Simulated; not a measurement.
## WN$_{2}$ (P6_3/mmc), zone-centre modes

All numbers below come from an electronic-structure code, DFT PBE, scalar-relativistic, plane waves, PAW. Cutoff 420 eV, Γ-centred 12×12×4 k-points, Gaussian smearing of 0.05 eV. Spin–orbit coupling is left out, which can shift energies with elements as heavy as these. No spin polarisation.

Reference structure (relaxed at this level; it needn't be the usual structure):

```
W N
1.0
     2.93100    0.00000    0.00000
    -1.46550    2.53832    0.00000
     0.00000    0.00000    7.78608
W N
2 4
Direct
  0.33333 0.66667 0.75000
  0.66667 0.33333 0.25000
  0.00000 0.00000 0.90965
  0.00000 0.00000 0.09035
  0.00000 0.00000 0.40965
  0.00000 0.00000 0.59035
```

Harmonic modes by finite displacements of 0.02 Å, without the LO–TO term.

(1) At this geometry, is the structure stable against these modes?

(2) List the wavenumbers in cm⁻¹.

Results:

(1) Yes: no mode is imaginary beyond 10 cm⁻¹, and only the three translations lie near zero.

(2) 0, 0, 0, 121, 121, 261, 489, 489, 535, 535, 619, 619, 651, 651, 703, 735, 1073, 1090.

Cost: 1 run of about 1.7 core-minutes, on Intel Xeon Platinum 8259CL (Skylake/Cascade Lake) (shared hosts).